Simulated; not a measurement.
The calculation used an electronic-structure code, DFT PBE, scalar-relativistic, plane waves, PAW. All cells share a 420 eV cutoff and Γ-centred k meshes spaced at most about 0.3 Å⁻¹ (about 0.25 or finer for metals, 2π included). No spin polarisation.

These are static total energies at zero pressure.

Two forms of Ca2GeN2 were relaxed alike.

A.

```
Ca Ge N
1.0
    -1.77944    1.77944    6.25146
     1.77944   -1.77944    6.25146
     1.77944    1.77944   -6.25146
Ca Ge N
2 1 2
Direct
  0.65667 0.65667 0.00000
  0.34333 0.34333 0.00000
  0.00000 0.00000 0.00000
  0.85062 0.85062 0.00000
  0.14938 0.14938 0.00000
```

B.

```
Ca Ge N
1.0
    -1.59758    2.44149    4.85317
     1.59758   -2.44149    4.85317
     1.59758    2.44149   -4.85317
Ca Ge N
2 1 2
Direct
  0.33176 0.33176 0.00000
  0.66824 0.66824 0.00000
  0.00000 0.00000 0.00000
  0.14467 0.64467 0.50000
  0.85533 0.35533 0.50000
```

**Question.** Which is lower in energy, and by how much?

**Answer.** A is lower, by 243 meV/atom. A has space group I4/mmm (No. 139), 15.8 Å³/atom and no gap on its mesh; B has space group Immm (No. 71), 15.1 Å³/atom and no gap. Counting N atoms around Ca and Ge (those within 1.25 times the shortest such distance or 1.15 times the sum of covalent radii, 1.27 where that leaves under three), A has Ca 5, Ge 2 and B has Ca 4, Ge 4. The lower one is the more open, so pressure narrows the difference. In A, Ca has 5 N at 2.42–2.52 Å and 4 Ge at 3.19 Å; Ge has 2 N at 1.87 Å and 8 Ca at 3.19 Å; around N lie 1 Ge at 1.87 Å and 5 Ca at 2.42–2.52 Å. In B, Ca is surrounded by 4 N at 2.42–2.45 Å, 7 Ca at 3.20–3.32 Å and 5 Ge at 3.22–3.34 Å; Ge has 4 N at 2.13 Å, 2 Ge at 3.20 Å and 10 Ca at 3.22–3.34 Å; around N lie 2 Ge at 2.13 Å and 4 Ca at 2.42–2.45 Å. Both come from invented guesses. The lowest form computed isn't among them: it has space group P4_2/mbc (No. 135), 15.9 Å³/atom, is reached from a Materials Project cell and lies 202 meV/atom below the best shown.

Cells relaxed within their symmetry can be saddle points. Some structure types and database cells were kept out of the candidates from the start, so a known form may be missing.
